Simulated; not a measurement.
# CaPb3: the effect of functional

CaPb3:

```
Pb Ca
1.0
     4.89100    0.00000    0.00000
     0.00000    4.89100    0.00000
     0.00000    0.00000    4.89100
Pb Ca
3 1
Direct
  0.50000 0.50000 0.00000
  0.50000 0.00000 0.50000
  0.00000 0.50000 0.50000
  0.00000 0.00000 0.00000
```

Alike in all runs:

| Item | Value |
| --- | --- |
| Program | unnamed code |
| Task | band structure |
| Potentials or basis | all-electron LAPW, scalar-relativistic |
| Basis error allowed | 0.002 eV/atom |
| k mesh | 6 × 6 × 6 |
| Occupations | fermi-dirac, width 0.05 eV |
| Spin | no spin polarisation |

```csv
functional,cutoff,pressure (GPa)
PBEsol,146 eV (chosen from the basis error),?
LDA,147 eV (chosen from the basis error),-2.5
r2SCAN,146 eV (chosen from the basis error),0.6
```

Question: What does the run with functional PBEsol give?

Answer: Pressure -0.8 GPa.

Time and hardware: 3 timed runs behind this (inputs of 4 atoms) took 70 to 73 s of wall time each, on 2 threads of Intel Xeon at 2.5 GHz (Skylake/Cascade Lake). The hosts were shared with other jobs. The program was a development build.
